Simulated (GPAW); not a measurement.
# PbO (Litharge) (P4/nmm) in GPAW: further runs, part 2 of 3

GPAW 26.7.0. The steps go on from the part before.

## 3. Dielectric tensor, PBE

Contents of run.py:

```python
import numpy as np
from ase.dft.bandgap import bandgap
from ase.io import read, write
from gpaw import GPAW, PW
from gpaw.response.df import DielectricFunction

atoms = read('POSCAR')

calc = GPAW(mode=PW(550),
            xc='PBE',
            kpts={'size': (6, 6, 5), 'gamma': True},
            occupations={'name': 'fermi-dirac', 'width': 0.001},
            nbands=33,
            convergence={'density': 1e-06},
            maxiter=150,
            txt='gpaw.txt')
atoms.calc = calc
energy = atoms.get_potential_energy()
calc.write('gs.gpw')
write('result.traj', atoms)
print(f'Energy: {energy:.6f} eV')
print('Fermi level:', round(calc.get_fermi_level(), 4), 'eV')
print(f'Gap: {bandgap(calc)[0]:.4f} eV, direct: {bandgap(calc, direct=True)[0]:.4f} eV')

for size in [(6, 6, 5)]:
    name = 'x'.join(str(n) for n in size)
    dense = calc.fixed_density(kpts={'size': size, 'gamma': True},
                               nbands=66, convergence={'bands': 60, 'eigenstates': 1e-7},
                               update_fermi_level=True, txt=f'dense-{name}.txt')
    dense.write(f'{name}.gpw', mode='all')
    df = DielectricFunction(f'{name}.gpw', frequencies=np.array([0.0]), hilbert=False, eta=0.001,
                            ecut=80, nbands=60, intraband=False, txt=f'df-{name}.txt')
    for xc in ['LR0.1']:
        for direction in ['x', 'y', 'z', [0, 1, 1], [1, 0, 1], [1, 1, 0]]:
            e0, e = df.get_macroscopic_dielectric_constant(xc=xc, direction=direction)
            print(f'{name} {xc} {direction}: {e0:.4f} without, {e:.4f} with local fields')
```

Contents of POSCAR:

```
PbO
1.0
    3.9900000000      0.0000000000      0.0000000000
    0.0000000000      3.9900000000      0.0000000000
    0.0000000000      0.0000000000      5.0100000000
Pb O
2 2
Direct
    0.5000000000      0.0000000000      0.7600000000
    0.0000000000      0.5000000000      0.2400000000
    0.5000000000      0.5000000000      0.0000000000
    0.0000000000      0.0000000000      0.0000000000
```

Potentials or basis: GPAW PAW data sets (gpaw-data 1.2.1), pw.

Launch:

```sh
> OMP_NUM_THREADS=1 python run.py
```

gpaw.txt:

```text
__  _  _
 | _ |_)|_||  |
 |__||  | ||/\| - 26.7.0

Input parameters:
  mode=PW(ecut=550.0),
  convergence={'density': 1e-06},
  kpts=MonkhorstPack(size=(6, 6, 5), gamma=True),
  maxiter=150,
  nbands=33,
  occupations=Occupations(name='fermi-dirac', width=0.001),
  xc=XC(name='PBE')

Diagonalizing LCAO Hamiltonian
Converting LCAO to pw mode
   .---------.
  /|         |
 * |         |
 | |  Pb     |
 | |         |
 | |         |
 |Pb---------.
 |/    O    /
 O---------*

Atoms  # Å, Bohr magnetons
|   | symbol |        x |        y |        z |    initial magnetic moments |
|---|--------|----------|----------|----------|-----------------------------|
| 0 |     Pb | 1.995000 | 0.000000 | 3.807600 | ( 0.0000,  0.0000,  0.0000) |
| 1 |     Pb | 0.000000 | 1.995000 | 1.202400 | ( 0.0000,  0.0000,  0.0000) |
| 2 |      O | 1.995000 | 1.995000 | 0.000000 | ( 0.0000,  0.0000,  0.0000) |
| 3 |      O | 0.000000 | 0.000000 | 0.000000 | ( 0.0000,  0.0000,  0.0000) |

Unit cell  # Å
| periodic |        x |        y |        z |  lengths |    angles |
|----------|----------|----------|----------|----------|-----------|
|      yes | 3.990000 | 0.000000 | 0.000000 | 3.990000 | 90.000000 |
|      yes | 0.000000 | 3.990000 | 0.000000 | 3.990000 | 90.000000 |
|      yes | 0.000000 | 0.000000 | 5.010000 | 5.010000 | 90.000000 |

Number of symmetries: 8
Symmetry operations  # r_c * U_cc + t_c -> r_c
|   | kind |            matrix            |
|---|------|------------------------------|
| 0 |  E   |  1, 0, 0,  0, 1, 0,  0, 0, 1 |
| 1 |  σ   |  1, 0, 0,  0,-1, 0,  0, 0, 1 |
| 2 |  C2  |  0, 1, 0,  1, 0, 0,  0, 0,-1 |
| 3 |  S4  |  0, 1, 0, -1, 0, 0,  0, 0,-1 |
| 4 |  S4  |  0,-1, 0,  1, 0, 0,  0, 0,-1 |
| 5 |  C2  |  0,-1, 0, -1, 0, 0,  0, 0,-1 |
| 6 |  σ   | -1, 0, 0,  0, 1, 0,  0, 0, 1 |
| 7 |  C2  | -1, 0, 0,  0,-1, 0,  0, 0, 1 |

BZ-sampling:
  Number of BZ points: 180
  Number of IBZ points: 30

  Monkhorst-Pack size: [6, 6, 5]
  Monkhorst-Pack shift: [0.08333333333333333, 0.08333333333333333, 0.0]

K-points  # in reciprocal-cell coordinates
|     |                                coordinates |     weight |
|-----|--------------------------------------------|------------|
|   0 | (  0.00000000,   0.00000000,   0.00000000) | 0.00555556 |
|   1 | (  0.00000000,   0.00000000,   0.20000000) | 0.01111111 |
|   2 | (  0.00000000,   0.00000000,   0.40000000) | 0.01111111 |
|   3 | (  0.16666667,   0.00000000,   0.00000000) | 0.02222222 |
|   4 | (  0.16666667,   0.00000000,   0.20000000) | 0.04444444 |
|   5 | (  0.16666667,   0.00000000,   0.40000000) | 0.04444444 |
|   6 | (  0.16666667,   0.16666667,   0.00000000) | 0.02222222 |
|   7 | (  0.16666667,   0.16666667,   0.20000000) | 0.04444444 |
|   8 | (  0.16666667,   0.16666667,   0.40000000) | 0.04444444 |
|   9 | (  0.33333333,   0.00000000,   0.00000000) | 0.02222222 |
| ... |                                            |            |
|  29 | (  0.50000000,   0.50000000,   0.40000000) | 0.01111111 |

Plane wave coefficients: 2353
Cutoff: 550.0 eV

Spin-components: 1 (collinear spins)
Bands:           33
Projectors:      22
Spin-degeneracy: 2
Datatype:        complex128

Parallelization:
  kpt:    1
  domain: 1
  band:   1

Density:
  Valence electrons: 40.0
  Components: 1
  Grid points: [24 24 28]
  Charge: 0.0  # |e|

Potential:
  Grid points: [24 24 28]

species:
  Pb:
    name:    Lead
    Z:       82.0
    valence: 14
    core:    68
    charge:  0.0  # [|e|]
    compensation charges:
      type: gauss
      rc: 0.38  # [Å]
      lmax: 2
    cutoffs:
      filter: 2.36  # [Å]
      core: 2.43  # [Å]
    projectors
    | kind |    occ | energy [eV] | rcut [Å] |
    |------|--------|-------------|----------|
    |   6s |  2.000 |     -11.969 |    1.259 |
    |   6p |  2.000 |      -3.506 |    1.275 |
    |   5d | 10.000 |     -21.211 |    1.217 |
    |    s |        |      15.243 |    1.259 |
    |    p |        |      23.705 |    1.275 |
    |    d |        |       6.001 |    1.217 |

    Using partial waves for Pb as LCAO basis

  O:
    name:    Oxygen
    Z:       8.0
    valence: 6
    core:    2
    charge:  0.0  # [|e|]
    compensation charges:
      type: gauss
      rc: 0.21  # [Å]
      lmax: 2
    cutoffs:
      filter: 1.17  # [Å]
      core: 0.83  # [Å]
    projectors
    | kind |    occ | energy [eV] | rcut [Å] |
    |------|--------|-------------|----------|
    |   2s |  2.000 |     -23.961 |    0.688 |
    |   2p |  4.000 |      -9.029 |    0.598 |
    |    s |        |       3.251 |    0.688 |
    |    p |        |      18.182 |    0.598 |
    |    d |        |       0.000 |    0.619 |

    Using partial waves for O as LCAO basis

Reference energy: -1138630.631331  # eV

eigensolver:
  PPCG
  Converge bands: occupied
  niter=2

density mixing:
  MSR1-Mixer
  Pratt-step length: 0.05
  Maximum mixing coefficient: 0.75
  Old densities: 10
  SVD Regularization: 0.005
  Good broyden scale: 1.0
  Trust region scale: 1.0
  Backstep threshold: 4.0
  History deletion threshold: 6.0
  Fourier metric: weight=20.0, sigma=0.015

occupation numbers:
  Fermi-Dirac:
    width: 0.0010  # eV

poisson solver:
  ecut: 4400.0  # eV

xc functional:
  name: PBE with 2 nearest neighbor stencil

convergence criteria:
- Maximum integral of absolute [dens]ity change: 1e-06 electrons / valence electron
- Maximum [total energy] change in last 3 cyles: 0.0005 eV / valence electron
- Maximum integral of absolute [eigenst]ate change: 4e-08 eV^2 / valence electron
maximum number of iterations: 150

SCF iterations
|iter     | |      energy | eigst |  dens |
|---------|-|-------------|-------|-------|
|iter:   1| |  -26.045631 | +0.04 |       |
|iter:   2| |  -24.694098 | -1.28 | -0.97 |
|iter:   3| |  -22.071503 | -0.67 | -1.03 |
|iter:   4| |  -22.038298 | -2.64 | -1.51 |
|iter:   5| |  -22.034875 | -2.61 | -1.72 |
|iter:   6| |  -22.034933c| -3.62 | -2.54 |
|iter:   7| |  -22.035159c| -4.72 | -2.95 |
|iter:   8| |  -22.035115c| -5.15 | -3.22 |
|iter:   9| |  -22.035109c| -6.29 | -3.73 |
|iter:  10| |  -22.035109c| -7.21 | -4.36 |
|iter:  11| |  -22.035109c| -7.45c| -4.72 |
|iter:  12| |  -22.035109c| -8.05c| -5.62 |
|iter:  13| |  -22.035109c| -8.63c| -6.35c|

Converged in 13 steps
Energy contributions relative to reference atoms: (reference = -1138630.631331)

Energy contributions:
  Kinetic:          41.043470
  Coulomb:         -39.593382
  Zero:             -0.046232
  External:          0.000000
  Xc:              -23.438966
  Entropy:          -0.000000
  Spinorbit:         0.000000
  ----------------------------
  Free energy:     -22.035109
  Extrapolated:    -22.035109

dipole moment: (-27.962905, -27.962905, -28.214938)  # |e|*Ang

Fermi level: 5.676
Eigenvalues  # (at kpt = [0.000, 0.000, 0.000])
| band index |      eig [eV] | occ [0-2] |
|------------|---------------|-----------|
|          0 |       -12.664 |     2.000 |
|        ... |               |           |
|         12 |        -1.458 |     2.000 |
|         13 |        -1.072 |     2.000 |
|         14 |         1.419 |     2.000 |
|         15 |         1.419 |     2.000 |
|         16 |         3.934 |     2.000 |
|         17 |         4.011 |     2.000 |
[... 8 lines left out ...]
|         26 |        13.085 |     0.000 |
|         27 |        13.669 |     0.000 |
|        ... |               |           |
|         32 |        21.771 |     0.000 |

Gap: 1.124 eV
Transition (v -> c):
  (s=0, k=0, n=19, [0.00, 0.00, 0.00]) -> (s=0, k=27, n=20, [0.50, 0.50, 0.00])
Direct/indirect transitions are different
Direct gap: 2.131 eV
Transition at: (s=0, k=27, n=19, [0.50, 0.50, 0.00])
# Writing to gs.gpw (mode='')
```

Run time: 1.7 min. Hardware: 1 thread of INTEL XEON PLATINUM 8581C at 2.10GHz (Emerald Rapids), shared host; peak memory 0.46 GiB.

Results:

```yaml
Free_energy: -22.0351 eV
Band_gap_on_the_k_mesh: 1.12 eV, indirect (least direct gap 2.13 eV)
Electronic_dielectric_tensor_diagonal: 6.74, 6.74, 6.12
```

Electronic dielectric tensor:
```
6.74 0.00 0.00
0.00 6.74 0.00
0.00 0.00 6.12
```

Caveat: the long-wavelength limit can be off by a per cent or two; spin-orbit coupling is left out, which as a rule narrows the gap of such compounds by several tenths of an eV; an odd mesh through Γ misses points on the zone boundary, where band edges often lie.

## 4. Hybrid scf, r2SCAN0+D3(BJ) (volume scaled by 0.92)

Contents of run.py:

```python
import numpy as np
from ase.calculators.mixing import SumCalculator
from ase.dft.bandgap import bandgap
from ase.io import read, write
from dftd3.ase import DFTD3
from gpaw import GPAW, PW
from gpaw.xc import parametrizedxc

class ScaledMGGA(parametrizedxc.ParametrizedKernel):
    """Weighted sum of Libxc meta-GGA parts, named like '0.75_MGGA_X_..+1.0_MGGA_C_..'."""
    def __init__(self, name):
        super().__init__(name)
        self.type = 'MGGA'

    def calculate(self, e_g, n_sg, dedn_sg, sigma_xg, dedsigma_xg, tau_sg, dedtau_sg):
        e_g[:] = dedsigma_xg[:] = dedtau_sg[:] = 0.0
        for kernel, c in zip(self.kernels, self.coefs):
            e, v, s, t = [np.zeros_like(x) for x in [e_g, dedn_sg, dedsigma_xg, dedtau_sg]]
            kernel.calculate(e, n_sg, v, sigma_xg, s, tau_sg, t)
            e_g += c * e
            dedn_sg += c * v
            dedsigma_xg += c * s
            dedtau_sg += c * t

parametrizedxc.ParametrizedKernel = ScaledMGGA

atoms = read('POSCAR')

calc = GPAW(mode=PW(300),
            xc={'name': '0.750_MGGA_X_R2SCAN+1.0_MGGA_C_R2SCAN', 'fraction': 0.25, 'omega': 0.0, 'backend': 'pw'},
            kpts={'size': (2, 2, 2), 'gamma': True},
            occupations={'name': 'fermi-dirac', 'width': 0.05},
            nbands=33,
            convergence={'density': 0.0001},
            symmetry={'point_group': False},
            maxiter=40,
            txt='gpaw.txt')
atoms.calc = SumCalculator([calc, DFTD3(method='r2scan0', damping='d3bj')])
energy = atoms.get_potential_energy()
calc.write('gs.gpw')
write('result.traj', atoms)
print(f'Energy: {energy:.6f} eV')
print('Fermi level:', round(calc.get_fermi_level(), 4), 'eV')
print(f'Gap: {bandgap(calc)[0]:.4f} eV, direct: {bandgap(calc, direct=True)[0]:.4f} eV')
```

Contents of POSCAR:

```
PbO
1.0
    3.8806294166      0.0000000000      0.0000000000
    0.0000000000      3.8806294166      0.0000000000
    0.0000000000      0.0000000000      4.8726700194
Pb O
2 2
Direct
    0.5000000000      0.0000000000      0.7600000000
    0.0000000000      0.5000000000      0.2400000000
    0.5000000000      0.5000000000      0.0000000000
    0.0000000000      0.0000000000      0.0000000000
```

Potentials or basis: GPAW PAW data sets (gpaw-data 1.2.1), pw.

Launch:

```sh
> OMP_NUM_THREADS=1 python run.py
```

gpaw.txt:

```text
__  _  _
 | _ |_)|_||  |
 |__||  | ||/\| - 26.7.0

Input parameters:
  mode=PW(ecut=300.0),
  convergence={'density': 0.0001},
  kpts=MonkhorstPack(size=(2, 2, 2), gamma=True),
  maxiter=40,
  nbands=33,
  occupations=Occupations(name='fermi-dirac', width=0.05),
  symmetry=Symmetry(point_group=False),
  xc=XC(name='0.750_MGGA_X_R2SCAN+1.0_MGGA_C_R2SCAN', fraction=0.25, omega=0.0, backend='pw')

Diagonalizing LCAO Hamiltonian
Converting LCAO to pw mode
   .---------.
  /|         |
 * |         |
 | |  Pb     |
 | |         |
 | |         |
 |Pb---------.
 |/    O    /
 O---------*

Atoms  # Å, Bohr magnetons
|   | symbol |        x |        y |        z |    initial magnetic moments |
|---|--------|----------|----------|----------|-----------------------------|
| 0 |     Pb | 1.940315 | 0.000000 | 3.703229 | ( 0.0000,  0.0000,  0.0000) |
| 1 |     Pb | 0.000000 | 1.940315 | 1.169441 | ( 0.0000,  0.0000,  0.0000) |
| 2 |      O | 1.940315 | 1.940315 | 0.000000 | ( 0.0000,  0.0000,  0.0000) |
| 3 |      O | 0.000000 | 0.000000 | 0.000000 | ( 0.0000,  0.0000,  0.0000) |

Unit cell  # Å
| periodic |        x |        y |        z |  lengths |    angles |
|----------|----------|----------|----------|----------|-----------|
|      yes | 3.880629 | 0.000000 | 0.000000 | 3.880629 | 90.000000 |
|      yes | 0.000000 | 3.880629 | 0.000000 | 3.880629 | 90.000000 |
|      yes | 0.000000 | 0.000000 | 4.872670 | 4.872670 | 90.000000 |

[... 128 lines left out ...]
- Maximum integral of absolute [dens]ity change: 0.0001 electrons / valence electron
- Maximum [total energy] change in last 3 cyles: 0.0005 eV / valence electron
- Maximum integral of absolute [eigenst]ate change: 4e-08 eV^2 / valence electron
maximum number of iterations: 40

IBZ(<points: 8, symmetries: 1>)
Occupied bands: 20
SCF iterations
|iter     | |      energy | eigst |  dens |
|---------|-|-------------|-------|-------|
|iter:   1| |-5317.458177 | -0.23 |       |
|iter:   2| |  -37.059849 | -0.74 | -0.79 |
|iter:   3| |  -37.910157 | -1.71 | -1.03 |
|iter:   4| |  -37.706907 | -1.62 | -1.13 |
|iter:   5| |  -37.677382 | -1.72 | -1.28 |
|iter:   6| |  -37.557536 | -2.16 | -1.59 |
|iter:   7| |  -37.563063 | -3.00 | -2.28 |
|iter:   8| |  -37.563068c| -3.82 | -2.64 |
|iter:   9| |  -37.562755c| -4.99 | -2.87 |
|iter:  10| |  -37.562669c| -5.09 | -3.05 |
|iter:  11| |  -37.562626c| -6.14 | -3.33 |
|iter:  12| |  -37.562592c| -5.62 | -3.48 |
|iter:  13| |  -37.562581c| -6.55 | -3.76 |
|iter:  14| |  -37.562581c| -6.61 | -4.24c|
|iter:  15| |  -37.562581c| -7.96c| -4.86c|

Converged in 15 steps
Energy contributions relative to reference atoms: (reference = -1138630.631331)

Energy contributions:
  Kinetic:          48.406391
  Coulomb:         -30.481515
  Zero:              0.069683
  External:          0.000000
  Xc:             5244.723300
  Entropy:          -0.000000
  Spinorbit:         0.000000
  Hybrid_Xc_Cc:     -5091.840621
  Hybrid_Xc_Vc:       -90.602866
  Hybrid_Xc_Vv:      -117.836953
  ----------------------------
  Free energy:     -37.562581
  Extrapolated:    -37.562581

dipole moment: (-27.263238, -27.263237, -28.130202)  # |e|*Ang

Fermi level: 7.181
Eigenvalues  # (at kpt = [0.000, 0.000, 0.000])
| band index |      eig [eV] | occ [0-2] |
|------------|---------------|-----------|
|          0 |       -17.553 |     2.000 |
|        ... |               |           |
|         12 |        -2.490 |     2.000 |
|         13 |        -2.041 |     2.000 |
|         14 |        -0.033 |     2.000 |
|         15 |        -0.033 |     2.000 |
|         16 |         3.117 |     2.000 |
|         17 |         3.233 |     2.000 |
[... 8 lines left out ...]
|         26 |        15.436 |     0.000 |
|         27 |        15.855 |     0.000 |
|        ... |               |           |
|         32 |        25.121 |     0.000 |

Gap: 2.120 eV
Transition (v -> c):
  (s=0, k=0, n=19, [0.00, 0.00, 0.00]) -> (s=0, k=6, n=20, [0.50, 0.50, 0.00])
Direct/indirect transitions are different
Direct gap: 3.867 eV
Transition at: (s=0, k=0, n=19, [0.00, 0.00, 0.00])
# Writing to gs.gpw (mode='')
```

It took 7 min on 1 thread of Arm Neoverse V2, shared host; peak memory 0.29 GiB.

The run converged, but some of its settings lie outside the range that counts as converged, so its numbers aren't taken as properties of the crystal.

What came out:

```yaml
Free_energy: -38.2006 eV
Band_gap_on_the_k_mesh: 2.12 eV, indirect (least direct gap 3.87 eV)
Dispersion_energy_per_atom: -0.160 eV
```

Caveat: the k mesh is coarse (spacing up to 0.81 Å⁻¹), so the values aren't converged, least of all with exact exchange; exact exchange converges slowly with the k mesh, and this mesh is small; the scaled meta-GGA exchange is a class typed in the script; spin-orbit coupling is left out, which as a rule narrows the gap of such compounds by several tenths of an eV.

(Continued in part 3 of 3.)
